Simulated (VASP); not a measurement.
# NbN (Fm-3m) in VASP: notebook

Runs on NbN. Level: PBE. Tasks: single point, relaxation of cell and atoms.

Program: VASP 6.6.1. These are calculated values, not measurements. Logs are shortened: lines on timing, memory, paths and dates and some standing lists are left out, and cuts for length are marked.

## Step 1: The cell of the first run

The structure is cubic, space group Fm-3m (No. 225). Conventional cell: a = 4.421 Å, b = 4.421 Å, c = 4.421 Å, α = 90.00°, β = 90.00°, γ = 90.00°. Nb (site symmetry m-3m) has 6 N at 2.21 Å within 2.9 Å. Within 2.9 Å of N (site symmetry m-3m) lie 6 Nb at 2.21 Å.

## Step 2: Single point, PBE

INCAR reads:

```
SYSTEM = NbN
ALGO = Normal
EDIFF = 1E-6
ENCUT = 520
GGA = PE
ISIF = 2
ISMEAR = 1
LASPH = .TRUE.
LCHARG = .FALSE.
LREAL = .FALSE.
LWAVE = .FALSE.
NBANDS = 16
NELM = 60
PREC = Accurate
SIGMA = 0.2
```

KPOINTS reads:

```
k-points
0
G
  20 20 20
  0 0 0
```

POSCAR reads:

```
NbN
1.0
    0.0000000000      2.2105873761      2.2105873761
    2.2105873761      0.0000000000      2.2105873761
    2.2105873761      2.2105873761      0.0000000000
Nb N
1 1
Direct
    0.5000000000      0.5000000000      0.5000000000
    0.0000000000      0.0000000000      0.0000000000
```

Potentials or basis: VASP PAW PBE potentials, release 64 (Nb_sv, N).

On the command line:

```sh
cat potpaw_PBE.64/Nb_sv/POTCAR potpaw_PBE.64/N/POTCAR > POTCAR
mpirun -np 1 vasp_std > vasp.out
```

OUTCAR:

```text
SYSTEM = NbN
   EDIFF = 1E-6
   ENCUT = 520
   GGA = PE
   ISIF = 2
   ISMEAR = 1
   LASPH = .TRUE.
   LREAL = .FALSE.
   NELM = 60
   PREC = Accurate

 ion  position               nearest neighbor table
   1  0.500  0.500  0.500-   2 2.21   2 2.21   2 2.21   2 2.21   2 2.21   2 2.21
   2  0.000  0.000  0.000-   1 2.21   1 2.21   1 2.21   1 2.21   1 2.21   1 2.21

  LATTYP: Found a face centered cubic cell.
 ALAT       =     4.4211747522

  Lattice vectors:

 A1 = (   0.0000000000,   2.2105873761,   2.2105873761)
 A2 = (   2.2105873761,   0.0000000000,   2.2105873761)
 A3 = (   2.2105873761,   2.2105873761,   0.0000000000)

Analysis of symmetry for initial positions (statically):
=====================================================================
 Subroutine PRICEL returns:
 Original cell was already a primitive cell.

 Routine SETGRP: Setting up the symmetry group for a
 face centered cubic supercell.

 Subroutine GETGRP returns: Found 48 space group operations
 (whereof 48 operations were pure point group operations)
 out of a pool of 48 trial point group operations.

The static configuration has the point symmetry O_h .

Analysis of symmetry for dynamics (positions and initial velocities):
=====================================================================
 Subroutine PRICEL returns:
 Original cell was already a primitive cell.

 Routine SETGRP: Setting up the symmetry group for a
 face centered cubic supercell.

 Subroutine GETGRP returns: Found 48 space group operations
 (whereof 48 operations were pure point group operations)
 out of a pool of 48 trial point group operations.

The dynamic configuration has the point symmetry O_h .

 Subroutine INISYM returns: Found 48 space group operations
 (whereof 48 operations are pure point group operations),
 and found     1 'primitive' translations

----------------------------------------------------------------------------------------

                                     Primitive cell

  volume of cell :      21.6049

  direct lattice vectors                    reciprocal lattice vectors
     0.000000000  2.210587376  2.210587376    -0.226184228  0.226184228  0.226184228
     2.210587376  0.000000000  2.210587376     0.226184228 -0.226184228  0.226184228
     2.210587376  2.210587376  0.000000000     0.226184228  0.226184228 -0.226184228

  length of vectors
     3.126242648  3.126242648  3.126242648     0.391762575  0.391762575  0.391762575

  position of ions in fractional coordinates (direct lattice)
     0.500000000  0.500000000  0.500000000
     0.000000000  0.000000000  0.000000000

  ion indices of the primitive-cell ions
   primitive index   ion index
                 1           1
                 2           2

----------------------------------------------------------------------------------------

 KPOINTS: k-points

Automatic generation of k-mesh.
 Grid dimensions read from file:
 generate k-points for:   20   20   20

 Generating k-lattice:

  Cartesian coordinates                     Fractional coordinates (reciprocal lattice)
    -0.011309211  0.011309211  0.011309211     0.050000000  0.000000000  0.000000000
     0.011309211 -0.011309211  0.011309211     0.000000000  0.050000000  0.000000000
     0.011309211  0.011309211 -0.011309211     0.000000000  0.000000000  0.050000000

  Length of vectors
     0.019588129  0.019588129  0.019588129

  Shift w.r.t. Gamma in fractional coordinates (k-lattice)
     0.000000000  0.000000000  0.000000000

 Subroutine IBZKPT returns following result:
 ===========================================

 Found    256 irreducible k-points:

 Following reciprocal coordinates:
            Coordinates               Weight
  0.000000  0.000000  0.000000      1.000000
  0.050000  0.000000  0.000000      8.000000
  0.100000  0.000000  0.000000      8.000000
  0.150000  0.000000  0.000000      8.000000
  0.200000  0.000000  0.000000      8.000000
  0.250000  0.000000  0.000000      8.000000
[... 16 lines left out ...]
 -0.400000  0.050000  0.000000     24.000000
 -0.350000  0.050000  0.000000     24.000000
 [... further k-points ...]
   k-points           NKPTS =    256   k-points in BZ     NKDIM =    256   number of bands    NBANDS=     16
   number of dos      NEDOS =    301   number of ions     NIONS =      2
   total plane-waves  NPLWV =  13824
   dimension x,y,z NGX =    24 NGY =   24 NGZ =   24
   dimension x,y,z NGXF=    48 NGYF=   48 NGZF=   48
   ions per type =               1   1
   NGX,Y,Z   is equivalent  to a cutoff of  12.76, 12.76, 12.76 a.u.
   NGXF,Y,Z  is equivalent  to a cutoff of  25.53, 25.53, 25.53 a.u.
 SYSTEM =  NbN
   PREC   = accura    normal or accurate (medium, high low for compatibility)
   ISTART =      0    job   : 0-new  1-cont  2-samecut
   ICHARG =      2    charge: 1-file 2-atom 10-const
   ISPIN  =      1    spin polarized calculation?
   LNONCOLLINEAR =      F non collinear calculations
   LSORBIT =      F    spin-orbit coupling
   LASPH  =      T    aspherical Exc in radial PAW
   ENCUT  =  520.0 eV  38.22 Ry    6.18 a.u.   5.81  5.81  5.81*2*pi/ulx,y,z
   NELM   =     60;   NELMIN=  2; NELMDL= -5     # of ELM steps
   EDIFF  = 0.1E-05   stopping-criterion for ELM
   LREAL  =      F    real-space projection
   EDIFFG = 0.1E-04   stopping-criterion for IOM
   NSW    =      0    number of steps for IOM
   IBRION =     -1    ionic relax: 0-MD 1-quasi-New 2-CG
   NFREE  =      0    steps in history (QN), initial steepest desc. (CG)
   ISIF   =      2    stress and relaxation
   ISYM   =      2    0-nonsym 1-usesym 2-fastsym
   POTIM  = 0.5000    time-step for ionic-motion
   TEBEG  =    0.0;   TEEND  =   0.0 temperature during run
   PSTRESS=    0.0 pullay stress
   NELECT =      18.0000    total number of electrons
   NUPDOWN=      -1.0000    fix difference up-down
   EMIN   =  10.00;   EMAX   =-10.00  energy-range for DOS
   EFERMI =   0.00;   METHOD = LEGACY
   ISMEAR =     1;   SIGMA  =   0.20  broadening in eV -4-tet -1-fermi 0-gaus
   EFERMI_NEDOS =   21; number of points for ismear=-14 and -15
   IALGO  =     38    algorithm
   IMIX   =      4    mixing-type and parameters
     AMIX     =   0.40;   BMIX     =  1.00
     AMIX_MAG =   1.60;   BMIX_MAG =  1.00
  volume/ion in A,a.u.               =      10.80        72.90
  Fermi-wavevector in a.u.,A,eV,Ry     =   1.540451  2.911031 32.286493  2.372990
  Thomas-Fermi vector in A             =   2.646536
   LORBIT       =      0    0 simple, 1 ext, 2 COOP (PROOUT), +10 PAW based schemes
   GGA     = PE    functional components
   LHFCALC =     F    Hartree Fock is set to
   AEXX    =    0.0000 exact exchange contribution
   IVDW    =     0    specifies the selected vdW correction
   LEPSILON=     F    determine dielectric tensor
   LRPA    =     F    only Hartree local field effects (RPA)
 non-spin polarized calculation
 Methfessel and Paxton  Order N= 1 SIGMA  =   0.20
  energy-cutoff  :      520.00
  volume of cell :       21.60
 maximum number of plane-waves:       604
   NGX = 11   NGY = 11   NGZ = 11

 number of electron      18.0000003 magnetization

 Free energy of the ion-electron system (eV)
  ---------------------------------------------------
  ext. energy  EPLUGINS =         0.00000000
  ---------------------------------------------------
  free energy    TOTEN  =       -20.53649570 eV

  energy without entropy =      -20.53632799  energy(sigma->0) =      -20.53643980

 E-fermi :  13.6783     XC(G=0): -13.2740

 val. band max:       13.6775498952   @ k =  -0.3000   0.1000   0.0000
 cond. band min:      13.6902707847   @ k =  -0.3500   0.3000   0.1500
 fundamental gap:      0.0127208894
 Fermi energy:        13.6782674324

 k-point     1 :       0.0000    0.0000    0.0000
  band No.  band energies     occupation
      1     -42.7296      2.00000
      2     -18.3994      2.00000
      3     -18.3994      2.00000
      4     -18.3994      2.00000
      5      -3.8055      2.00000
      6      10.4124      2.00000
[... 8 lines left out ...]
     15      23.1288      0.00000
     16      36.0533      0.00000

 k-point     2 :       0.0500    0.0000    0.0000
  band No.  band energies     occupation
      1     -42.7266      2.00000
      2     -18.4257      2.00000
      3     -18.4017      2.00000
      4     -18.4017      2.00000
      5      -3.7527      2.00000
      6      10.0929      2.00000
[... 8 lines left out ...]
     15      23.2912      0.00000
     16      35.4596      0.00000

 k-point     3 :       0.1000    0.0000    0.0000
  band No.  band energies     occupation
      1     -42.7179      2.00000
      2     -18.5010      2.00000
      3     -18.4080      2.00000
      4     -18.4080      2.00000
      5      -3.5980      2.00000
      6       9.4111      2.00000
[... 8 lines left out ...]
     15      23.7505      0.00000
     16      34.2294      0.00000

 k-point     4 :       0.1500    0.0000    0.0000
  band No.  band energies     occupation
      1     -42.7042      2.00000
      2     -18.6163      2.00000
      3     -18.4178      2.00000
      4     -18.4178      2.00000
      5      -3.3541      2.00000
      6       8.6096      2.00000
[... 8 lines left out ...]
     15      24.4183      0.00000
     16      32.9406      0.00000
[... 324 lines left out ...]
 k-point    22 :      -0.4500    0.0500    0.0000
  band No.  band energies     occupation
      1     -42.6050      2.00000
      2     -19.3660      2.00000
      3     -18.5058      2.00000
      4     -18.4873      2.00000
      5      -1.4277      2.00000
      6       4.8041      2.00000
[... 8 lines left out ...]
     15      26.0499      0.00000
     16      26.3425      0.00000

 k-point    23 :      -0.4000    0.0500    0.0000
  band No.  band energies     occupation
      1     -42.6120      2.00000
      2     -19.3156      2.00000
      3     -18.5053      2.00000
      4     -18.4779      2.00000
      5      -1.5854      2.00000
      6       5.0417      2.00000
[... 8 lines left out ...]
     15      26.1355      0.00000
     16      26.5623      0.00000

 k-point    24 :      -0.3500    0.0500    0.0000
  band No.  band energies     occupation
      1     -42.6243      2.00000
      2     -19.2262      2.00000
      3     -18.5000      2.00000
      4     -18.4654      2.00000
      5      -1.8496      2.00000
      6       5.4572      2.00000
[... 8 lines left out ...]
     15      25.9613      0.00000
     16      27.3390      0.00000

 [... further k-points ...]
[... 5 lines left out ...]
  --------------------------------------------------------------------------------------
  -------------------------------------------------------------------------------------
  Total       -0.0733728     -0.0733728     -0.0733728      0.0000000      0.0000000      0.0000000
  in kB       -5.4411753     -5.4411753     -5.4411753      0.0000000      0.0000000      0.0000000
  external PRESSURE =      -5.4411753 kB  Pullay stress =       0.0000000 kB

 VOLUME and BASIS-vectors are now :
 -----------------------------------------------------------------------------
  energy-cutoff  :      520.00
  volume of cell :       21.60
      direct lattice vectors                 reciprocal lattice vectors
     0.000000000  2.210587376  2.210587376    -0.226184228  0.226184228  0.226184228
     2.210587376  0.000000000  2.210587376     0.226184228 -0.226184228  0.226184228
     2.210587376  2.210587376  0.000000000     0.226184228  0.226184228 -0.226184228

 POSITION                                       TOTAL-FORCE (eV/Angst)
 -----------------------------------------------------------------------------------
      2.21059      2.21059      2.21059        -0.000000     -0.000000     -0.000000
      0.00000      0.00000      0.00000         0.000000      0.000000      0.000000
 -----------------------------------------------------------------------------------
    total drift:                                0.000000     -0.000000      0.000000

  FREE ENERGIE OF THE ION-ELECTRON SYSTEM (eV)
  ---------------------------------------------------
  free  energy   TOTEN  =       -20.5364957029 eV

  energy  without entropy=      -20.5363279898  energy(sigma->0) =      -20.53643980
```

It took 37 s on 1 thread of Intel Xeon Platinum 8488C (Sapphire Rapids), shared host; peak memory 0.21 GiB.

What came out:

```
Free energy            : -20.5365 eV
Pressure               : -0.5 GPa
Band gap on the k mesh : zero (band 9 reaches 15.13 eV, above the bottom of band 10 at 11.73 eV)
```

(Continued in part 2 of 2.)
